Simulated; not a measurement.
**MoS2: the effect of Hubbard term**

The system is MoS2, a slab with vacuum.

```
Mo S
1.0
     3.18402    0.00000    0.00000
    -1.59201    2.75744    0.00000
     0.00000    0.00000   28.38732
Mo S
3 6
Direct
  0.33333 0.66667 0.22816
  0.33333 0.66667 0.77184
  0.66667 0.33333 0.00000
  0.66667 0.33333 0.17349
  0.66667 0.33333 0.71719
  0.33333 0.66667 0.94533
  0.66667 0.33333 0.28281
  0.66667 0.33333 0.82651
  0.33333 0.66667 0.05467
```

Alike in all runs:

- Program: an electronic-structure code
- Task: relaxation of cell and atoms
- Functional: PBEsol
- Potentials or basis: built-in PAW
- Cutoff: 420 eV (not typed: the program's choice for these potentials)
- k mesh: 10 × 10 × 1
- Occupations: fermi-dirac, width 0.05 eV
- Spin: no spin polarisation
- Hubbard projectors: ortho-atomic (the default)
- Double counting: fll (the default)

Each run relaxes the cell or the atoms first.

| Hubbard term | relaxed volume (Å³/atom) | gap on the mesh (eV) |
| --- | --- | --- |
| none | 26.59 | 1.24 |
| Mo d U = 1 eV | 26.58 | 1.25 |
| Mo d U = 2 eV | 26.57 | 1.27 |
| Mo d U = 3 eV | 26.57 | 1.29 |
| Mo d U = 4 eV | 26.57 | 1.32 |
| Mo d U = 5 eV | 26.57 | 1.28 |
| Mo d U = 6 eV | 26.59 | 1.21 |
| Mo d U = 8 eV | ? | ? |

Question: What does the run with Hubbard term Mo d U = 8 eV give?

Answer: Relaxed volume 27.47 Å³/atom; gap on the mesh 0.71 eV.

Worked out: A parabola through the other rows of the relaxed volume, of slope 0.0231 Å³/atom per eV there, extrapolates to 26.62 Å³/atom, against the run's 27.47. The gap on the mesh follows no smooth curve through the other rows.

Caveats: the plane-wave basis is chosen anew once the cell has moved, so the energies of steps on either side of that aren't comparable; the PAW data sets come from PBE, with cores solved anew for the run's functional, which leaves a small shift of forces and pressure; without dispersion, layers of such crystals drift apart on relaxing, which shifts levels and gaps; volumes and pressures include the vacuum.

A k mesh can miss the band edges.

A gap of «none» marks a metal or a gap under the smearing width.

Wall-clock times with 9 atoms in the input: PBEsol cell relaxation, 28 s; PBEsol+U cell relaxation (7 runs), 28 to 33 s each. They ran on 4 threads of Arm Neoverse V2. Launch command: `dft run input.yaml --threads 4 --pin off --max-ram 11264MiB --backend cpu --events-out ev --progress --plain --runs-dir out`. Each time covers all that its run computed. The hosts were shared with other jobs. The program was a development build.
